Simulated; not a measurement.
## Relaxation: LaSi2Ni2

Launch command:

```bash
dft run input.yaml --threads 1 --pin off --max-ram 2560MiB --backend cpu --events-out ev --progress --plain --runs-dir out
```

The input file (plane waves):

```yaml
crystal:
  lattice:
    - [0.0, 4.15388, 0.0]
    - [4.15388, 0.0, 0.0]
    - [2.07694, 2.07694, -4.909131]
  atoms:
    - { symbol: Ni, position: [0.75, 0.25, 0.5] }
    - { symbol: Ni, position: [0.25, 0.75, 0.5] }
    - { symbol: La, position: [0.0, 0.0, 0.0] }
    - { symbol: Si, position: [0.375, 0.375, 0.25] }
    - { symbol: Si, position: [0.625, 0.625, 0.75] }
  symmetry: { tolerance: 0.0003 }
kpoints:
  mp_grid: { grid: [5, 5, 5], shift: [0, 0, 0], kspacing: 0.3 }
magnetization:
  spin_polarized: false
scf:
  occupations: { method: gaussian, width: 0.1921 }
  max_iter: 100
hamiltonian:
  pseudopotentials: { kind: paw }
  xc: r2scan
basis:
  ecutwfc: 500
output:
  forces: true
  stress: true
  eigenvalues: true
relax:
  max_steps: 40
  cell: {}
```

Origin of the cell: a database entry, scaled a little.

Output:

```
Error: invalid value for `kpoints.mp_grid.kspacing`: mutually exclusive with `grid` — set one or the other
```

Problem. What went wrong?

Solution. It holds a mesh and a spacing together: `kpoints.mp_grid.kspacing` typed as 0.3. The program refused the input.

Timing: the run behind this (5 atoms in its input) lasted 0.25 s of wall time on one thread of Arm Neoverse V2, with a peak memory of 0.086 GiB. The host was shared with other jobs. The program was a development build.
